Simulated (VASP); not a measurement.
# FeSb2S4 (Berthierite) (Pnma) in VASP: a series of runs

The runs below take FeSb2S4 (Berthierite) through electric field gradients, with PBEsol+U.

Everything below comes from runs of VASP 6.6.1. Logs are shortened: lines on timing, memory, paths and dates and some standing lists are left out, and cuts for length are marked.

**1. Starting point**

It takes space group Pnma (No. 62, orthorhombic). The conventional cell has a = 11.401 Å, b = 3.758 Å, c = 14.148 Å, α = 90.00°, β = 90.00°, γ = 90.00°. Fe (site symmetry m) has 6 S at 2.45 to 2.62 Å as nearest neighbours. Around Sb (site symmetry m) lie 3 S at 2.49 to 2.59 Å. Sb (site symmetry m) has 3 S at 2.42 to 2.51 Å as nearest neighbours. S (site symmetry m) is surrounded by 1 Sb at 2.42 Å and 2 Fe at 2.50 Å. S (site symmetry m) has 1 Fe at 2.45 Å and 2 Sb at 2.51 Å as nearest neighbours. S (site symmetry m) has 1 Fe at 2.50 Å and 2 Sb at 2.59 Å as nearest neighbours. S (site symmetry m) is surrounded by 1 Sb at 2.49 Å and 2 Fe at 2.62 Å.

**2. Electric field gradients, PBEsol+U, collinear spin, ferromagnetic start**

Contents of INCAR:

```
SYSTEM = FeSb2S4
PREC     = Accurate       ! precision mode
ENCUT    = 520            ! plane-wave cutoff, eV
EDIFF    = 1E-7           ! SCF threshold, eV
ISMEAR   = -1             ! smearing method
SIGMA    = 0.02           ! smearing width, eV
LREAL    = .False.        ! projectors in reciprocal space
LASPH    = .True.         ! aspherical terms in the spheres
NELM     = 150            ! most SCF steps
ALGO     = Fast           ! electronic algorithm
ISIF     = 2              ! what is computed and relaxed
LWAVE    = .False.        ! write WAVECAR
LCHARG   = .False.        ! write CHGCAR
ISPIN    = 2              ! spin polarisation
MAGMOM   = 4 4 4 4 0 0 0 0 0 0 0 0 0 0 0 0 0 0 0 0 0 0 0 0 0 0 0 0 ! initial moments
LORBIT   = 11             ! projections on sites
LMAXMIX  = 4              ! l up to which the mixer works
LDAU     = .True.         ! DFT+U
LDAUTYPE = 2            
LDAUL    = 2 -1 -1        ! shell
LDAUU    = 4 0 0          ! U, eV
LDAUJ    = 0 0 0        
LDAUPRINT= 1            
GGA      = PS             ! functional
LEFG     = .True.
```

Contents of KPOINTS:

```
regular mesh
0
Gamma
  3 9 3
  0 0 0
```

Contents of POSCAR:

```
FeSb2S4
1.0
   11.4010000000      0.0000000000      0.0000000000
    0.0000000000      3.7580000000      0.0000000000
    0.0000000000      0.0000000000     14.1480000000
Fe Sb S
4 8 16
Direct
    0.3166100000      0.2500000000      0.6651600000
    0.6833900000      0.7500000000      0.3348400000
    0.8166100000      0.2500000000      0.8348400000
    0.1833900000      0.7500000000      0.1651600000
    0.1445700000      0.2500000000      0.9370500000
    0.8554300000      0.7500000000      0.0629500000
    0.6445700000      0.2500000000      0.5629500000
    0.3554300000      0.7500000000      0.4370500000
    0.0387600000      0.7500000000      0.6144900000
    0.9612400000      0.2500000000      0.3855100000
    0.5387600000      0.7500000000      0.8855100000
    0.4612400000      0.2500000000      0.1144900000
    0.1955000000      0.7500000000      0.7298000000
    0.8045000000      0.2500000000      0.2702000000
    0.6955000000      0.7500000000      0.7702000000
    0.3045000000      0.2500000000      0.2298000000
    0.4220000000      0.2500000000      0.8158000000
    0.5780000000      0.7500000000      0.1842000000
    0.9220000000      0.2500000000      0.6842000000
    0.0780000000      0.7500000000      0.3158000000
    0.2236000000      0.2500000000      0.5055000000
    0.7764000000      0.7500000000      0.4945000000
    0.7236000000      0.2500000000      0.9945000000
    0.2764000000      0.7500000000      0.0055000000
    0.4506000000      0.7500000000      0.5954000000
    0.5494000000      0.2500000000      0.4046000000
    0.9506000000      0.7500000000      0.9046000000
    0.0494000000      0.2500000000      0.0954000000
```

Potentials or basis: VASP PAW PBE potentials, release 64 (Fe, Sb, S).

Command:

```
> cat potpaw_PBE.64/Fe/POTCAR potpaw_PBE.64/Sb/POTCAR potpaw_PBE.64/S/POTCAR > POTCAR
> mpirun -np 1 vasp_std > vasp.out
```

OUTCAR:

```text
SYSTEM = FeSb2S4
   PREC = Accurate
   ENCUT = 520
   EDIFF = 1E-7
   ISMEAR = -1
   LREAL = .False.
   LASPH = .True.
   NELM = 150
   ISIF = 2
   ISPIN = 2
   LORBIT = 11
   GGA = PS

 ion  position               nearest neighbor table
   1  0.317  0.250  0.665-  17 2.45  21 2.50  13 2.50  13 2.50  25 2.62  25 2.62
   2  0.683  0.750  0.335-  18 2.45  22 2.50  14 2.50  14 2.50  26 2.62  26 2.62
   3  0.817  0.250  0.835-  19 2.45  23 2.50  15 2.50  15 2.50  27 2.62  27 2.62
   4  0.183  0.750  0.165-  20 2.45  24 2.50  16 2.50  16 2.50  28 2.62  28 2.62
   5  0.145  0.250  0.937-  28 2.49  24 2.59  24 2.59  27 2.94  27 2.94
   6  0.855  0.750  0.063-  27 2.49  23 2.59  23 2.59  28 2.94  28 2.94
   7  0.645  0.250  0.563-  26 2.49  22 2.59  22 2.59  25 2.94  25 2.94
   8  0.355  0.750  0.437-  25 2.49  21 2.59  21 2.59  26 2.94  26 2.94
   9  0.039  0.750  0.614-  13 2.42  19 2.51  19 2.51  21 3.22  21 3.22
  10  0.961  0.250  0.386-  14 2.42  20 2.51  20 2.51  22 3.22  22 3.22
  11  0.539  0.750  0.886-  15 2.42  17 2.51  17 2.51  23 3.22  23 3.22
  12  0.461  0.250  0.114-  16 2.42  18 2.51  18 2.51  24 3.22  24 3.22
  13  0.196  0.750  0.730-   9 2.42   1 2.50   1 2.50
  14  0.804  0.250  0.270-  10 2.42   2 2.50   2 2.50
  15  0.696  0.750  0.770-  11 2.42   3 2.50   3 2.50
  16  0.304  0.250  0.230-  12 2.42   4 2.50   4 2.50
  17  0.422  0.250  0.816-   1 2.45  11 2.51  11 2.51
  18  0.578  0.750  0.184-   2 2.45  12 2.51  12 2.51
  19  0.922  0.250  0.684-   3 2.45   9 2.51   9 2.51
  20  0.078  0.750  0.316-   4 2.45  10 2.51  10 2.51
  21  0.224  0.250  0.505-   1 2.50   8 2.59   8 2.59   9 3.22   9 3.22
  22  0.776  0.750  0.495-   2 2.50   7 2.59   7 2.59  10 3.22  10 3.22
  23  0.724  0.250  0.995-   3 2.50   6 2.59   6 2.59  11 3.22  11 3.22
  24  0.276  0.750  0.005-   4 2.50   5 2.59   5 2.59  12 3.22  12 3.22
  25  0.451  0.750  0.595-   8 2.49   1 2.62   1 2.62   7 2.94   7 2.94
  26  0.549  0.250  0.405-   7 2.49   2 2.62   2 2.62   8 2.94   8 2.94
  27  0.951  0.750  0.905-   6 2.49   3 2.62   3 2.62   5 2.94   5 2.94
  28  0.049  0.250  0.095-   5 2.49   4 2.62   4 2.62   6 2.94   6 2.94

  LATTYP: Found a simple orthorhombic cell.
 ALAT       =     3.7580000000
 B/A-ratio  =     3.0337945716
 C/A-ratio  =     3.7647684939

  Lattice vectors:

 A1 = (   0.0000000000,  -3.7580000000,   0.0000000000)
 A2 = (  11.4010000000,   0.0000000000,   0.0000000000)
 A3 = (   0.0000000000,   0.0000000000,  14.1480000000)

Analysis of symmetry for initial positions (statically):
=====================================================================
 Subroutine PRICEL returns:
 Original cell was already a primitive cell.

 Routine SETGRP: Setting up the symmetry group for a
 simple orthorhombic supercell.

 Subroutine GETGRP returns: Found  8 space group operations
 (whereof  2 operations were pure point group operations)
 out of a pool of  8 trial point group operations.

The static configuration has the point symmetry S_2 .
[... 4361 lines left out ...]
      1.64824      0.93950     13.25738        -0.065564      0.000000     -0.211605
      9.75276      2.81850      0.89062         0.065564      0.000000      0.211605
[... 20 lines left out ...]
     10.83779      2.81850     12.79828         0.071844      0.000000     -0.201018
      0.56321      0.93950      1.34972        -0.071844      0.000000      0.201018
 -----------------------------------------------------------------------------------
    total drift:                                0.000000     -0.000000     -0.000000

  FREE ENERGIE OF THE ION-ELECTRON SYSTEM (eV)
  ---------------------------------------------------
  free  energy   TOTEN  =      -141.9282824725 eV

  energy  without entropy=     -141.9282824720  energy(sigma->0) =     -141.92828247

 Electric field gradients (V/A^2)
---------------------------------------------------------------------
 ion       V_xx      V_yy      V_zz      V_xy      V_xz      V_yz
---------------------------------------------------------------------
   1     136.182  -103.090   -33.092     0.000  -137.070    -0.000
   2     136.182  -103.090   -33.092     0.000  -137.070     0.000
   3     136.182  -103.090   -33.092     0.000   137.070    -0.000
   4     136.182  -103.090   -33.092     0.000   137.070    -0.000
   5     104.614    68.003  -172.618     0.000     4.861    -0.000
   6     104.614    68.003  -172.618     0.000     4.861     0.000
[... 20 lines left out ...]
  27      -1.467   -41.579    43.046     0.000   -40.666    -0.000
  28      -1.467   -41.579    43.046     0.000   -40.666     0.000
---------------------------------------------------------------------

 Electric field gradients after diagonalization (V/A^2)
 (convention: |V_zz| > |V_xx| > |V_yy|)
----------------------------------------------------------------------
 ion       V_xx      V_yy      V_zz     asymmetry (V_yy - V_xx)/ V_zz
----------------------------------------------------------------------
   1    -109.551  -103.090   212.641       0.030
   2    -109.551  -103.090   212.641       0.030
   3    -109.551  -103.090   212.641       0.030
   4    -109.551  -103.090   212.641       0.030
   5     104.699    68.003  -172.703       0.212
   6     104.699    68.003  -172.703       0.212
[... 20 lines left out ...]
  27     -41.579   -25.569    67.148       0.238
  28     -41.579   -25.569    67.148       0.238
----------------------------------------------------------------------

           NMR quadrupolar parameters

 Cq : quadrupolar parameter    Cq=e*Q*V_zz/h
 eta: asymmetry parameters     (V_yy - V_xx)/ V_zz
 Q  : nuclear electric quadrupole moment in mb (millibarn)
----------------------------------------------------------------------
 ion       Cq(MHz)       eta       Q (mb)
----------------------------------------------------------------------
   1       0.514       0.030       1.000
   2       0.514       0.030       1.000
   3       0.514       0.030       1.000
   4       0.514       0.030       1.000
   5      -0.418       0.212       1.000
   6      -0.418       0.212       1.000
[... 20 lines left out ...]
  27       0.162       0.238       1.000
  28       0.162       0.238       1.000
----------------------------------------------------------------------

 total charge

# of ion       s       p       d       tot
------------------------------------------
    1        0.321   0.350   6.055   6.726
    2        0.321   0.350   6.055   6.726
    3        0.321   0.350   6.055   6.726
    4        0.321   0.350   6.055   6.726
    5        1.297   0.911   0.071   2.279
    6        1.297   0.911   0.071   2.279
[... 20 lines left out ...]
   27        1.346   2.333   0.000   3.679
   28        1.346   2.333   0.000   3.679
--------------------------------------------------
tot         33.033  46.431  24.791 104.255

 magnetization (x)

# of ion       s       p       d       tot
------------------------------------------
    1        0.028   0.026   3.550   3.605
    2        0.028   0.026   3.550   3.605
    3        0.028   0.026   3.550   3.605
    4        0.028   0.026   3.550   3.605
    5        0.003   0.013   0.001   0.017
    6        0.003   0.013   0.001   0.017
[... 20 lines left out ...]
   27        0.009   0.035   0.000   0.045
   28        0.009   0.035   0.000   0.045
--------------------------------------------------
tot          0.247   0.688  14.212  15.147
```

OSZICAR:

```text
N       E                     dE             d eps       ncg     rms          rms(c)
DAV:   1     0.139105767920E+04    0.13911E+04   -0.64075E+04  8640   0.138E+03
DAV:   2     0.811610027932E+02   -0.13099E+04   -0.12480E+04  9120   0.313E+02
DAV:   3    -0.136583428759E+03   -0.21774E+03   -0.20814E+03 11424   0.133E+02
[... 16 lines left out ...]
RMM:  20    -0.141928278688E+03   -0.64959E-05   -0.17497E-05 11733   0.961E-03    0.662E-03
RMM:  21    -0.141928280357E+03   -0.16696E-05   -0.59743E-06 11644   0.522E-03    0.450E-03
RMM:  22    -0.141928281632E+03   -0.12747E-05   -0.46673E-06 10789   0.517E-03    0.276E-03
RMM:  23    -0.141928282135E+03   -0.50284E-06   -0.16912E-06  9675   0.304E-03    0.187E-03
RMM:  24    -0.141928282376E+03   -0.24094E-06   -0.77646E-07  8522   0.216E-03    0.140E-03
RMM:  25    -0.141928282473E+03   -0.96661E-07   -0.49120E-07  8107   0.175E-03
   1 F= -.14192828E+03 E0= -.14192828E+03  d E =-.492316E-09  mag=    15.9995
```

Wall time 2.6 h (1 thread of Intel Xeon Platinum 8259CL at 2.50GHz (Skylake/Cascade Lake), shared host); peak memory 1.9 GiB.

Results:

```
Free energy                                           : -141.9283 eV
Pressure                                              : -0.3 GPa
Largest force                                         : 0.356 eV/Å
Band gap on the k mesh                                : 0.70 eV, indirect (least direct gap 0.88 eV)
Net moment                                            : 16.00 μB per cell
Site moments                                          : Fe +3.60; Sb +0.02, +0.01; S +0.05, +0.02, +0.03, +0.04 μB
Valence electrons inside the program's atomic spheres : Fe 6.73; Sb 2.28, 2.33; S 3.69, 3.68
```

Forces in eV/Å, atoms in the order of the input:
```
Fe   0.079  0.000 -0.070
Fe  -0.079  0.000  0.070
Fe   0.079  0.000  0.070
Fe  -0.079  0.000 -0.070
Sb  -0.066  0.000 -0.212
Sb   0.066  0.000  0.212
Sb  -0.066  0.000  0.212
Sb   0.066  0.000 -0.212
Sb   0.050  0.000 -0.352
Sb  -0.050  0.000  0.352
Sb   0.050  0.000  0.352
Sb  -0.050  0.000 -0.352
S    0.203  0.000  0.180
S   -0.203  0.000 -0.180
S    0.203  0.000 -0.180
S   -0.203  0.000  0.180
S   -0.206  0.000 -0.152
S    0.206  0.000  0.152
S   -0.206  0.000  0.152
S    0.206  0.000 -0.152
S   -0.120  0.000  0.123
S    0.120  0.000 -0.123
S   -0.120  0.000 -0.123
S    0.120  0.000  0.123
S    0.072  0.000  0.201
S   -0.072  0.000 -0.201
S    0.072  0.000 -0.201
S   -0.072  0.000  0.201
```

Stress tensor (GPa, compression positive):
```
-0.47  0.00  0.00
 0.00 -0.41  0.00
 0.00  0.00  0.11
```

Electric field gradients, principal values (V/Å²):
```csv
atom,Vxx,Vyy,Vzz
1 Fe,-103.090,-109.551,212.641
2 Fe,-103.090,-109.551,212.641
3 Fe,-103.090,-109.551,212.641
4 Fe,-103.090,-109.551,212.641
5 Sb,68.003,104.699,-172.703
6 Sb,68.003,104.699,-172.703
7 Sb,68.003,104.699,-172.703
8 Sb,68.003,104.699,-172.703
9 Sb,94.258,130.323,-224.580
10 Sb,94.258,130.323,-224.580
11 Sb,94.258,130.323,-224.580
12 Sb,94.258,130.323,-224.580
13 S,-39.259,-69.732,108.991
14 S,-39.259,-69.732,108.991
15 S,-39.259,-69.732,108.991
16 S,-39.259,-69.732,108.991
17 S,50.905,100.056,-150.962
18 S,50.905,100.056,-150.962
19 S,50.905,100.056,-150.962
20 S,50.905,100.056,-150.962
21 S,46.041,51.247,-97.288
22 S,46.041,51.247,-97.288
23 S,46.041,51.247,-97.288
24 S,46.041,51.247,-97.288
25 S,-25.569,-41.579,67.148
26 S,-25.569,-41.579,67.148
27 S,-25.569,-41.579,67.148
28 S,-25.569,-41.579,67.148
```

Eigenvalues of the final occupation matrices:
```tsv
site	spin	trace	eigenvalues
site 1 d	1	4.81	0.94 0.95 0.96 0.98 0.98
site 1 d	2	1.26	0.02 0.03 0.14 0.16 0.90
site 2 d	1	4.81	0.94 0.95 0.96 0.98 0.98
site 2 d	2	1.26	0.02 0.03 0.14 0.16 0.90
site 3 d	1	4.81	0.94 0.95 0.96 0.98 0.98
site 3 d	2	1.26	0.02 0.03 0.14 0.16 0.90
site 4 d	1	4.81	0.94 0.95 0.96 0.98 0.98
site 4 d	2	1.26	0.02 0.03 0.14 0.16 0.90
```

Caveat: the PAW data sets were made with another functional, which shifts forces and pressure a little; spin-orbit coupling is left out, which moves the levels of the heavy elements; an odd mesh through Γ misses points on the zone boundary, where band edges often lie; only a ferromagnetic start was run, and an antiferromagnetic order may lie lower in energy.

(Part 1 of 2 ends here.)
